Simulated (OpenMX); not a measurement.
## AlAs under changes of volume

One of the cells (22.675 Å³/atom); the others are scaled copies at fixed shape and fractional positions:

```
As Al
1.0
     0.00000    2.83040    2.83040
     2.83040    0.00000    2.83040
     2.83040    2.83040    0.00000
As Al
1 1
Direct
  0.75000 0.75000 0.75000
  0.00000 0.00000 0.00000
```

```yaml
Program: OpenMX 3.8.5
Functional: PBE
Potentials_or_basis: OpenMX 2013 PBE set, As7.0-s3p2d2f1, Al7.0-s3p2d2, fixed grid of 45 × 45 × 45 points
k_mesh: 9 × 9 × 9
Occupations: fermi-dirac, width 0.05 eV
Spin: no spin polarisation
```

```tsv
volume (Å³/atom)	energy over the lowest point (meV/atom)	gap on the mesh (eV)
21.314	?	?
21.768	30.85	1.48
22.221	16.26	1.52
22.675	6.51	1.55
23.128	1.19	1.58
23.582	0.00	1.61
24.035	2.41	1.64
```

What does the run at 21.314 Å³/atom give?

Energy over the lowest point 51.04 meV/atom; gap on the mesh 1.44 eV.

Worked out: A Birch-Murnaghan fit of order 3 (a polynomial in V^(-2/3)) to the other rows has its minimum at 23.50 Å³/atom with B0 = V·E''(V) = 69 GPa and B' = 3.8. It gives 50.86 meV/atom at 21.314 Å³/atom, against the run's 51.04. A straight line through the other rows of the gap, of slope 1.59 eV per unit of ln V, extrapolates to 1.45 eV, against the run's 1.44.

Energies are extrapolated to zero smearing.

Caveats: an odd mesh through Γ misses points on the zone boundary, where band edges often lie; the basis of atomic orbitals isn't converged, which shifts pressures, moduli and gaps. Spin-orbit coupling on As is left out.

Time and hardware: 7 timed runs behind this (PBE single point; inputs of 2 atoms) took 1.9 to 2.2 min of wall time each (median 2.2 min), on one thread of Intel Xeon 6975P-C (Granite Rapids). Launch command: `openmx AlAs.dat -nt 1 > AlAs.std`. The hosts were shared with other jobs.
